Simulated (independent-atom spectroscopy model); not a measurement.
Peak areas are calculated for a homogeneous solid (computed cross sections, dipole angular factors, TPP-2M paths, tabulated binding energies of the elements, no chemical shifts). The TPP-2M gap parameter is set to 0, which shortens the paths if the solid is an insulator. Listed are full shells bound by more than 14 eV, with kinetic energy above 150 eV and area above 1 % of the strongest (a doublet is listed only if both partners pass the cuts on binding and kinetic energy, and then whole if its stronger partner passes 1 %); Auger lines and the 2s levels of N, O and F are left out, and shallow levels are bands in real solids. Conditions: photon energy 1253.6 eV, 54.7° between source and analyser; density 7.108 g/cm³.

**Question.** Every element of the compound shows at least one peak. Which elements are present, and in what ratio?

```
binding energy (eV)  relative intensity
               16.9                13.6
               17.7                 9.4
               21.6                52.9
               23.5                41.5
               32.7                 6.4
               42.2                 2.8
               69.7                 3.0
               73.5                21.0
              122.9                 6.1
              162.5                22.0
              163.6                11.2
              226.4                71.0
              230.9                23.4
              237.9                48.2
              400.9                31.9
              443.9               100.0
              451.4                68.4
              463.4                11.8
              563.4                 9.7
              665.3                45.2
              703.2                20.7
              827.2                12.6
```

In this model the signal per atom, relative to the largest, is 1.00 for the peak at 443.9, 0.710 for the peak at 226.4, 0.117 for the peak at 230.9.

**Answer.** TaInS₂. Assignments: 16.9 In 4d5/2, 17.7 In 4d3/2, 21.6 Ta 4f7/2, 23.5 Ta 4f5/2, 32.7 Ta 5p3/2, 42.2 Ta 5p1/2, 69.7 Ta 5s, 73.5 In 4p, 122.9 In 4s, 162.5 S 2p3/2, 163.6 S 2p1/2, 226.4 Ta 4d5/2, 230.9 S 2s, 237.9 Ta 4d3/2, 400.9 Ta 4p3/2, 443.9 In 3d5/2, 451.4 In 3d3/2, 463.4 Ta 4p1/2, 563.4 Ta 4s, 665.3 In 3p3/2, 703.2 In 3p1/2, 827.2 In 3s. Intensity over signal per atom gives In 100.0/1.00 ≈ 100, Ta 71.0/0.710 ≈ 100, S 23.4/0.117 ≈ 200, in the ratio 1 : 1 : 2.
